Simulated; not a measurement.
A plane-wave DFT run (scalar-relativistic PAW potentials unless the input names others): input and command.

```yaml
crystal:
  lattice:
    - [0.0, 2.2635496251, 2.2635496251]
    - [2.2635496251, 0.0, 2.2635496251]
    - [2.2635496251, 2.2635496251, 0.0]
  atoms:
    - { symbol: Zr, position: [0.0, 0.0, 0.0] }
basis:
  ecutwfc: "50 eV"
kpoints:
  mp_grid: { grid: [16, 16, 16] }
hamiltonian:
  xc: pbe
scf:
  occupations: { method: gaussian, width: 0.1 }
  max_iter: 60
output:
  forces: true
  eigenvalues: true
  stress: true
```

```bash
dft run input.yaml --threads 1 --pin off --max-ram 2560MiB --backend cpu --events-out ev --progress --plain --runs-dir out
```

Abridged log:
```
Basis set: ecut = 50 eV, 15 PW (Γ), exchange–correlation on 16×16×16 points (8 copies of the dense FFT grid, shifted against one another)
Bands: 10, of which v1, the nominal top of the filled ones, is band 6 counted from 1 (5 counted from 0)
Symmetry: 48 space group operations
k-points: 145 of 4096
SCF iter   1: F=—  HF=-4077.787674 eV  |F-HF|=—  |Δ(HF+E_count)|=         —  Δρ=5.33e-1  dr2=7.03e1  ethr=1.77e-3  ⟨swp⟩=1.0  Hψ=2695  notcnv=0
SCF iter   2: F=—  HF=-4053.021908 eV  |F-HF|=—  |Δ(HF+E_count)|=    2.48e1  Δρ=3.62e-1  dr2=3.43e1  ethr=1.77e-3  ⟨swp⟩=1.4  Hψ=2933  notcnv=0
SCF iter   3: F=—  HF=-4027.143939 eV  |F-HF|=—  |Δ(HF+E_count)|=    2.59e1  Δρ=3.26e-2  dr2=3.22e-1  ethr=1.77e-3  ⟨swp⟩=2.6  Hψ=3619  notcnv=0  defer=1  trunc=1
SCF iter   4: F=—  HF=-4026.954171 eV  |F-HF|=—  |Δ(HF+E_count)|=   1.90e-1  Δρ=2.89e-3  dr2=2.27e-3  ethr=1.77e-3  ⟨swp⟩=1.8  Hψ=2334  notcnv=0  defer=1
SCF iter   5: F=—  HF=-4026.952801 eV  |F-HF|=—  |Δ(HF+E_count)|=   1.37e-3  Δρ=2.22e-4  dr2=1.34e-5  ethr=1.90e-5  ⟨swp⟩=1.0  Hψ=1469  notcnv=0  defer=1
SCF iter   6: F=—  HF=-4026.956442 eV  |F-HF|=—  |Δ(HF+E_count)|=   3.64e-3  Δρ=3.02e-5  dr2=1.43e-7  ethr=1.11e-7  ⟨swp⟩=1.6  Hψ=1642  notcnv=0  defer=1
SCF iter   7: F=-4026.956442 eV  HF=-4026.956442 eV  |F-HF|=5.46e-10  |Δ(HF+E_count)|=   3.41e-9  Δρ=2.03e-6  dr2=1.16e-9  ethr=8.33e-10  ⟨swp⟩=3.0  Hψ=4027  notcnv=0
SCF 1 converged in 7 iterations: F = -4026.956442 eV  dr2 = 1.16e-9
SCF converged after 7 iterations
Free energy (F): -4026.956442 eV
Harris-Foulkes:  -4026.956442 eV  (|F-HF|=5.46e-10)
Internal energy: -4026.951378 eV  (E = F + TS)
E sigma→0 (E₀):  -4026.953910 eV
Entropy (-TS):   -0.005064 eV (-5.064 meV/atom)
Fermi energy:    20.518863 eV
--- Forces (eV/Å), atoms counted from 1 ---
  atom   1  Zr     0.00000000     0.00000000     0.00000000
--- Stress (GPa, compression-positive) ---
    -1174.025402       0.000000       0.000000
        0.000000   -1174.025402       0.000000
        0.000000       0.000000   -1174.025402
  P = ⅓ Tr σ = -1174.0254 GPa (-11740.254 kbar)
```

Q: Find the fault.

A: The fault is a cutoff far too low (basis.ecutwfc: 420 → "50 eV", the first being the value of the sound run). Setting it back cures it. The log, from which this was withheld above, says: «Warning: basis.ecutwfc = 50 eV is below the records' recommended 420 eV, and the density's cutoff is lower with it unless basis.ecutrho_ratio is high enough to keep the records' density cutoff: compare with a run at a higher cutoff» The run converged all the same, with an energy at zero smearing 156.8 eV/atom above the reference's, pressure -1174.03 GPa, largest force 0.000 eV/Å, no gap on the mesh, so convergence alone doesn't show that an input is right. A reference run from the same start on usual settings converged with pressure -0.01 GPa, largest force 0.000 eV/Å, no gap on the mesh.

Time: 0.6 s on 1 thread of Arm Neoverse V1, on a shared host, peak memory 0.23 GiB.